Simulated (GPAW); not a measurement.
Crystal: TiAs.

```
As Ti
1.0
     3.68019    0.00000    0.00000
    -1.84009    3.18714    0.00000
     0.00000    0.00000    6.02367
As Ti
2 2
Direct
  0.33333 0.66667 0.25000
  0.66667 0.33333 0.75000
  0.00000 0.00000 0.00000
  0.00000 0.00000 0.50000
```

The cell is a database's computed one.

Base run:

| Quantity | Value |
| --- | --- |
| Program | GPAW 26.7.0 |
| Functional | PBEsol |
| Potentials or basis | PAW data sets generated in the run's folder for this functional |
| Cutoff | 600 eV |
| Basis | pw |
| k mesh | 7 × 7 × 4 |
| Occupations | fermi-dirac, width 0.05 eV |
| Spin | no spin polarisation |

Its results: pressure -3.6 GPa.

The run is repeated on the same cell with these changes: functional from PBEsol to LDA; potentials or basis from PAW data sets generated in the run's folder for this functional to the program's PAW data sets (release 1.2.1) made for this functional. What comes out?

Pressure -6.8 GPa.

Wall times with 4 atoms in the input: LDA band structure, 96 s; PBEsol band structure, 98 s. They ran on one thread of Arm Neoverse V2. This isn't a like-for-like benchmark. The hosts were shared, so the times are rough.
